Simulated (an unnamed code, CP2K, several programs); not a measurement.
Energy against volume for a 10-atom cell of AlBO3 started from a crystallographic database, at fixed shape and fractional coordinates, computed by several methods (PBE and r2SCAN, where shown, with plane waves in the unnamed code); the cell shown is that of r2SCAN. With free coordinates or axes held, a curve is too stiff, and on another method's shape its minimum isn't the method's own volume. The symmetry is R-3c (No. 167, trigonal); conventional cell a = 4.465 Å, c = 13.752 Å, 7.91 Å³ an atom. Around Al lie 6 O at 1.92 Å; around B lie 3 O at 1.38 Å; around O lie 1 B at 1.38 Å and 2 Al at 1.92 Å. No spin polarisation and no zero-point or thermal motion. Energies count from each curve's lowest point; fits are third-order Birch-Murnaghan.

```xyz
10
Lattice="2.2323 1.2888 4.5840 -2.2323 1.2888 4.5840 0.0000 -2.5777 4.5840" Properties=species:S:1:pos:R:3 pbc="T T T"
Al    0.0000    0.0000    0.0000
Al    0.0000    0.0000    6.8760
B     0.0000    0.0000    3.4380
B     0.0000    0.0000   10.3139
O     0.8549    1.2888    8.0219
O    -1.5436    0.0960    8.0219
O     0.6887   -1.3848    8.0219
O    -0.8549   -1.2888    5.7300
O     1.5436   -0.0960    5.7300
O    -0.6887    1.3848    5.7300
```

Problem. PBE/DZVP (CP2K), on the shape of the cell shown, gives
```csv
V (Å³/atom),E (meV/atom)
6.964,170.62
7.438,54.00
7.913,2.37
8.388,0.00
8.863,34.00
```
What equilibrium volume and bulk modulus follow?

Solution. V₀ = 8.17 Å³ an atom and B₀ = 241 GPa.

Problem. r2SCAN, on the shape of its own relaxed cell, gives

| V (Å³/atom) | E (meV/atom) |
| --- | --- |
| 7.438 | 26.62 |
| 7.676 | 6.34 |
| 7.913 | 0.00 |
| 8.150 | 5.70 |
| 8.388 | 21.81 |

What equilibrium volume and bulk modulus follow?

Solution. V₀ = 7.91 Å³ an atom and B₀ = 270 GPa.

Problem. PBE, on the shape of its own relaxed cell, gives

| V (Å³/atom) | E (meV/atom) |
| --- | --- |
| 7.666 | 24.92 |
| 7.911 | 5.93 |
| 8.156 | 0.00 |
| 8.400 | 5.33 |
| 8.645 | 20.38 |

What equilibrium volume and bulk modulus follow?

Solution. V₀ = 8.16 Å³ an atom and B₀ = 245 GPa.

PBE/SZV (CP2K), on the shape of the cell shown:
```tsv
V (Å³/atom)	E (meV/atom)
6.964	418.46
7.438	216.27
7.913	90.52
8.388	23.34
8.863	0.00
```
The lowest point is an end point, so the minimum isn't bracketed.

light PBE (260 eV, its own mesh), on the shape of the cell shown:

| V (Å³/atom) | E (meV/atom) |
| --- | --- |
| 7.280 | 100.87 |
| 7.597 | 36.93 |
| 7.913 | 0.00 |
| 8.230 | 11.54 |
| 8.546 | 12.50 |
| 8.863 | 38.21 |

The points scatter about a smooth fit, as a low cutoff and a light mesh can make them, so no fit is quoted.

Wall times with 10 atoms in the input, where recorded: PBE single point in the unnamed code (11 runs), 1 to 4 s each; r2SCAN single point in the unnamed code (5 runs), 7.9 to 9 s each. They ran on 2 threads of AMD EPYC 7R43 (Zen 3). Each time covers all that its run computed. The hosts were shared with other jobs. The unnamed code was a development build.
